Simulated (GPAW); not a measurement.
Runs of GPAW 26.7.0 on GaN. It takes space group F-43m (No. 216, cubic). The conventional cell has a = 4.507 Å, b = 4.507 Å, c = 4.507 Å, α = 90.00°, β = 90.00°, γ = 90.00°. Ga (site symmetry -43m) has 4 N at 1.95 Å as nearest neighbours. N (site symmetry -43m) is surrounded by 4 Ga at 1.95 Å. The cell is a database's computed one.

```tsv
task	cell	optimizer	fmax	max steps	target pressure	convergence	gap on the mesh (eV)	pressure (GPa)
relaxation of cell and atoms	relaxed to 2 GPa	BFGS	0.02 eV/Å	60	2 GPa	density=1e-05 forces=0.0001	1.65	2.1
single point	atoms moved at random, drawn with an rms of 0.05 Å	-	-	-	-	-	1.70	6.9
relaxation of cell and atoms	relaxed to 10 GPa	BFGS	0.02 eV/Å	60	10 GPa	density=1e-05 forces=0.0001	1.89	10.0
relaxation of cell and atoms	relaxed	BFGS	0.02 eV/Å	60	-	density=1e-05 forces=0.0001	1.59	0.2
relaxation of cell and atoms	relaxed to 20 GPa	BFGS	0.02 eV/Å	60	20 GPa	density=1e-05 forces=0.0001	2.13	20.0
relaxation of cell and atoms	relaxed to 5 GPa	BFGS	0.02 eV/Å	60	5 GPa	density=1e-05 forces=0.0001	(a)	5.0
single point	as given	-	-	-	-	-	1.79	6.7
relaxation of cell and atoms	relaxed to 30 GPa	BFGS	0.02 eV/Å	60	30 GPa	density=1e-05 forces=0.0001	(b)	29.9
```

Alike in all rows: level PBEsol; potentials or basis PAW data sets generated in the run's folder for this functional, pw; no spin polarisation; k mesh 10 × 10 × 10; cutoff (eV) 800; smearing fermi-dirac 0.05 eV.

**Question.** Estimate the missing entries.

**Answer.** (a) 1.74; (b) 2.35.

Caveats: the real-space grid changes only in steps as the cell moves (some runs).

A k mesh can miss the band edges, and the runs leave out spin-orbit coupling on Ga.

Wall time of the runs with 2 atoms in the input: PBEsol cell relaxation (6 runs), 79 s to 2.1 min each; PBEsol single point (2 runs), 40 s to 4.5 min each. They ran on one thread of Intel Xeon at 2.5 GHz (Skylake/Cascade Lake). Each time covers all that its run computed. The hosts were shared, so the times are rough.
